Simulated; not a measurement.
Bi$_{2}$Te$_{3}$: a faulty run and its cure

Someone meant to compute Bi$_{2}$Te$_{3}$ with PBE, plane waves and PAW and wrote this input.

```yaml
crystal:
  lattice:
    - [2.2085012539, 1.2750787934, 9.94667]
    - [-2.2085012539, 1.2750787934, 9.94667]
    - [0.0, -2.5501575869, 9.94667]
  atoms:
    - { symbol: Bi, position: [0.812, 0.812, 0.812] }
    - { symbol: Bi, position: [0.402, 0.402, 0.402] }
    - { symbol: Te, position: [0.611, 0.611, 0.611] }
    - { symbol: Te, position: [0.2, 0.2, 0.2] }
    - { symbol: Te, position: [0.0, 0.0, 0.0] }
basis:
  ecutwfc: 130
kpoints:
  mp_grid: { grid: [12, 12, 12] }
hamiltonian:
  xc: pbe
scf:
  occupations: { method: gaussian, width: 0.1 }
  max_iter: 89
output:
  forces: true
  stress: true
  eigenvalues: true
```

Command:

```bash
dft run input.yaml --threads 1 --pin off --max-ram 2560MiB --backend cpu --events-out ev --progress --plain --runs-dir out
```

Output, shortened (HF is the Harris–Foulkes energy, dr2 the density residual in eV):

```text
Warning: basis.ecutwfc = 130 eV is below the records' recommended 420 eV, and the density's cutoff is lower with it unless basis.ecutrho_ratio is high enough to keep the records' density cutoff: compare with a run at a higher cutoff
basis.fft_grid_basis auto: the FFT boxes are laid along the combinations [[1, 0, -1], [0, 1, -1], [0, 0, 1]] of the cell's own vectors, 4.417, 4.417 and 10.268 Å long. The dense box has 18×18×40 points. Along the cell's own vectors, as sized, it would have 40×40×40, 4.94 times as many. Of the 6 symmetry operations that the crystal satisfies within crystal.symmetry.tolerance (time reversal apart …
Pseudopotential: Bi, paw, valence charge 15, recommended cutoff 420 eV (normal)
Pseudopotential: Te, paw, valence charge 16, recommended cutoff 420 eV (normal)
Crystal: 5 atoms, lattice volume = 168.060 Å³
Basis set: ecut = 130 eV, 547 PW (Γ), FFT grids on a1−a3, a2−a3, a3, exchange–correlation on 36×36×80 points (8 copies of the dense FFT grid, shifted against one another)
Bands: 47, of which v1, the nominal top of the filled ones, is band 39 counted from 1 (38 counted from 0)
Symmetry: 6 space group operations
Space group: R3m (ITA 160), of the structure as read, at distance tolerance 5.5e-5 Å
k-points: 189 of 1728 (time reversal used)
Initial density: superposition of atomic densities, corrected by the library's trained network
SCF iter   1: HF=-45237.851171 eV  Δρ=3.98e-1  dr2=1.69e2
SCF iter   2: HF=-45152.848287 eV  Δρ=1.55e-1  dr2=5.08e1
SCF iter   3: HF=-45123.638716 eV  Δρ=3.61e-2  dr2=3.39e0
SCF iter   4: HF=-45123.171946 eV  Δρ=1.51e-2  dr2=6.10e-1
   ...
SCF iter  11: HF=-45122.945609 eV  Δρ=2.37e-5  dr2=3.14e-6
SCF iter  12: HF=-45122.945610 eV  Δρ=6.98e-6  dr2=1.57e-7
SCF iter  13: F=-45122.945610 eV  HF=-45122.945610 eV  Δρ=2.50e-6  dr2=5.52e-8
SCF 1 converged in 13 iterations: F = -45122.945610 eV  dr2 = 5.52e-8
SCF converged after 13 iterations
Free energy (F): -45122.945610 eV
E sigma→0 (E₀):  -45122.940180 eV
Entropy (-TS):   -0.010859 eV (-2.172 meV/atom)
Fermi energy:    8.882063 eV
--- Forces (eV/Å), atoms counted from 1 ---
  atom   1  Bi    -0.00000000    -0.00000000     2.85802745
  atom   2  Bi    -0.00000000    -0.00000000     3.13682614
  atom   3  Te    -0.00000000    -0.00000000     0.43595018
  atom   4  Te     0.00000000     0.00000000    -2.21720237
  atom   5  Te     0.00000000     0.00000000    -4.21339844
--- Stress (GPa, compression-positive) ---
        3.711886       0.000000       0.000000
        0.000000       3.711886       0.000000
       -0.000000       0.000000      -9.803224
  P = ⅓ Tr σ = -0.7932 GPa (-7.932 kbar)
```

Task: The run finished without an error. What is wrong all the same?

Result: The fault is a cutoff far under the potentials' need. The plane waves can't represent the pseudo-wavefunctions. The cure is the recommended cutoff.

Fix (which also takes the iteration limit of the reference run):

```diff
 basis:
-  ecutwfc: 130
+  ecutwfc: 420
 scf:
-  max_iter: 89
```

The mended run converges, with a pressure of 1.66 GPa, a largest force of 1.216 eV/Å, no gap. The faulty run's energy lay 122 eV per atom higher.

Time of the mended run: 2.9 min on 1 thread of Intel(R) Xeon(R) Processor @ 2.70GHz, with other jobs on the host, peak memory 1.1 GiB.

This form isn't the usual stable structure of the compound.